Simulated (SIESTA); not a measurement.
Write the native input for SIESTA 5.4.2 that does the following.

* Task: relaxation of cell and atoms
* Functional: PBEsol
* Potentials or basis: PseudoDojo 0.4 standard (PBEsol files)
* Basis: DZP (energy shift 0.003 Ry; two zetas on semicore shells)
* Grid cutoff: 1200 Ry
* Energy shift: 0.003 Ry
* k mesh: 5 × 5 × 5
* Occupations: fermi-dirac, width 0.05 eV
* Spin: no spin polarisation
* optimiser: Broyden
* force tolerance: 0.01 eV/Å
* stress tolerance (GPa): 0.05

TaF3:

```
CELL_PARAMETERS angstrom
3.90120 0.00000 0.00000
0.00000 3.90120 0.00000
0.00000 0.00000 3.90120
ATOMIC_POSITIONS crystal
Ta 0.00000 0.00000 0.00000
F 0.00000 0.00000 0.50000
F 0.00000 0.50000 0.00000
F 0.50000 0.00000 0.00000
```

One way to write it, as run:

TaF3.fdf

```
SystemName                      TaF3
SystemLabel                     TaF3
NumberOfSpecies                 2
NumberOfAtoms                   4
%block ChemicalSpeciesLabel
  1  73 Ta
  2   9 F
%endblock ChemicalSpeciesLabel

LatticeConstant                 1.0 Ang
%block LatticeVectors
     3.9012000000     0.0000000000     0.0000000000
     0.0000000000     3.9012000000     0.0000000000
     0.0000000000     0.0000000000     3.9012000000
%endblock LatticeVectors
AtomicCoordinatesFormat         Fractional
%block AtomicCoordinatesAndAtomicSpecies
     0.0000000000     0.0000000000     0.0000000000  1  Ta
     0.0000000000     0.0000000000     0.5000000000  2  F
     0.0000000000     0.5000000000     0.0000000000  2  F
     0.5000000000     0.0000000000     0.0000000000  2  F
%endblock AtomicCoordinatesAndAtomicSpecies

%block kgrid.MonkhorstPack
    5   0   0  0.0
    0   5   0  0.0
    0   0   5  0.0
%endblock kgrid.MonkhorstPack
XC.Functional                   GGA
XC.Authors                      PBEsol
PAO.BasisSize                   DZP
PAO.EnergyShift                 0.003 Ry
Mesh.Cutoff                     1200 Ry
OccupationFunction              FD
ElectronicTemperature           0.05 eV
MaxSCFIterations                120
SCF.MustConverge                false
SCF.Mixer.Method                Pulay
SCF.Mixer.Weight                0.25
SCF.Mixer.History               8
SCF.DM.Tolerance                5.0e-05
SCF.H.Tolerance                 1.0e-03 eV
WriteForces                     true
Charge.Mulliken                 end
MD.TypeOfRun                    Broyden
MD.Steps                        40
MD.MaxForceTol                  0.01 eV/Ang
MD.MaxDispl                     0.1 Ang
WriteCoorStep                   true
AtomCoorFormatOut               Fractional
MD.VariableCell                 true
MD.MaxStressTol                 0.05 GPa
%block PAO.Basis
  Ta 5
  n=5 0 2
    3.138 0.000
  n=6 0 2
    7.687 0.000
  n=5 1 2
    3.782 0.000
  n=6 1 1
    7.687
  n=5 2 2
    7.138 0.000
%endblock PAO.Basis
```

Potentials or basis: PseudoDojo 0.4 standard (PBEsol files), DZP (energy shift 0.003 Ry; two zetas on semicore shells).

Run with:

```console
$ siesta TaF3.fdf > TaF3.out 2>&1
```

Results of the run:

- Relaxed volume: 17.18 Å³/atom
- Relaxed cell: a = 4.096 Å, b = 4.096 Å, c = 4.096 Å, α = 90.00°, β = 90.00°, γ = 90.00°
- Space group after relaxing (to 0.05 Å): Pm-3m (No. 221)
- Energy gained by relaxing: 149.4 meV/atom
- Ionic steps: 5
- Pressure after relaxing: 0.0 GPa
- Band gap on the k mesh: none (metal or under the smearing width)

Caveat: short orbitals over semicore shells can move pressures by several GPa; the volume moved by over 15 %; the volume moved by +16 % from the deposited cell, more than functionals usually miss; the basis of atomic orbitals isn't converged, which shifts pressures, moduli and gaps.

Run time: 4.1 min on 1 thread of Arm Neoverse V1, on a shared host, peak memory 0.59 GiB.
